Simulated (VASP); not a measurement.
A run of VASP 6.6.1:

INCAR

```
SYSTEM = AlAs
  PREC = Accurate
  ENCUT = 520
  EDIFF = 1E-6
  ISMEAR = 0
  SIGMA = 0.15
  LREAL = .FALSE.
  LASPH = .TRUE.
  NELM = 100
  ALGO = Fast
  ISIF = 2
  LWAVE = .FALSE.
  LCHARG = .TRUE.
  GGA = PS
  LELF = .TRUE.
  LVHAR = .TRUE.
  NBANDS = 11
```

KPOINTS

```
regular mesh
0
G
  16 16 16
  0 0 0
```

File POSCAR:

```
AlAs
1.0
    0.0496585500      2.6484560000      2.6484560000
    2.6981145500      0.0000000000      2.6981145500
    2.6484560000      2.6484560000      0.0496585500
Al As
1 1
Direct
    0.5000000000      0.5000000000      0.5000000000
    0.0000000000      0.0000000000      0.0000000000
```

Potentials or basis: VASP PAW PBE potentials, release 64 (Al, As).

Run with:

```console
$ cat potpaw_PBE.64/Al/POTCAR potpaw_PBE.64/As/POTCAR > POTCAR
$ mpirun -np 1 vasp_std > vasp.out
```

Hardware: 1 thread of Intel(R) Xeon(R) Platinum 8488C (Sapphire Rapids), with other jobs on the host.

Q: How long does it take, and how much memory?

A: Run time: 2.6 min on 1 thread of Intel(R) Xeon(R) Platinum 8488C (Sapphire Rapids), on a shared host, peak memory 0.37 GiB. Counts: scf iterations 12, k points 621.
